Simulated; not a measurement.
## Computed properties of Ba₃PbO

```xyz
5
Lattice="5.4590 0.0000 0.0000 0.0000 5.4590 0.0000 0.0000 0.0000 5.4590" Properties=species:S:1:pos:R:3 pbc="T T T"
Ba    0.0000    2.7295    2.7295
Ba    2.7295    0.0000    2.7295
Ba    2.7295    2.7295    0.0000
Pb    0.0000    0.0000    0.0000
O     2.7295    2.7295    2.7295
```

Atoms are numbered in the order listed.

Conventional cell: a = 5.459 Å, b = 5.459 Å, c = 5.459 Å, α = 90.00°, β = 90.00°, γ = 90.00°. Around Ba (atom 1) lie 2 O at 2.73 Å. Around Pb (atom 4) lie 12 Ba at 3.86 Å. O (atom 5) is surrounded by 6 Ba at 2.73 Å.

The cell is COD entry 1525464, as deposited and not checked against the literature; nothing was relaxed.

Spin–orbit coupling is left out, though it moves levels of the heavy atoms by tenths of an eV or more.

Methods: DFT, PBE, all-electron LAPW, scalar-relativistic; DFT, PBE, PAW with the program's default frozen-core files, scalar-relativistic.

For LAPW: a Γ-centred 5×5×5 k mesh, Fermi–Dirac smearing of 0.01 eV, basis error target 0.5 meV/atom, no spin polarisation. PAW takes a cutoff of 420 eV at this cell. The runs share mesh, smearing and spin set-up. Values come from LAPW unless marked.

```
Pressure at this cell : 11.8 kbar
Volume per atom       : 32.54 Å³
```

(1) Predict this quantity. Density of states at the Fermi level (0.2 eV bin).

(2) Bader charges (from the PAW run): what does the calculation give?

(3) Give the computed value. Band gap.

(4) Löwdin charges (with 1.25 e of the cell spilling out of the atomic basis, so their sizes and signs hang on that basis): what does the calculation give?

## Answers

(1) 0.23 states/eV per cell.

(2) Ba1 +1.12, Pb4 -1.91, O5 -1.45 e.

(3) None at this level of theory (metallic, semimetallic, or a small gap that the functional closes).

(4) Ba1 1.56, Pb4 -2.08, O5 -1.36 e.

Time and hardware: of two timed runs behind this (inputs of 5 atoms), the shorter took 17 s of wall time and the longer 48 s, on 2 threads (processor not recorded). The program was a development build.
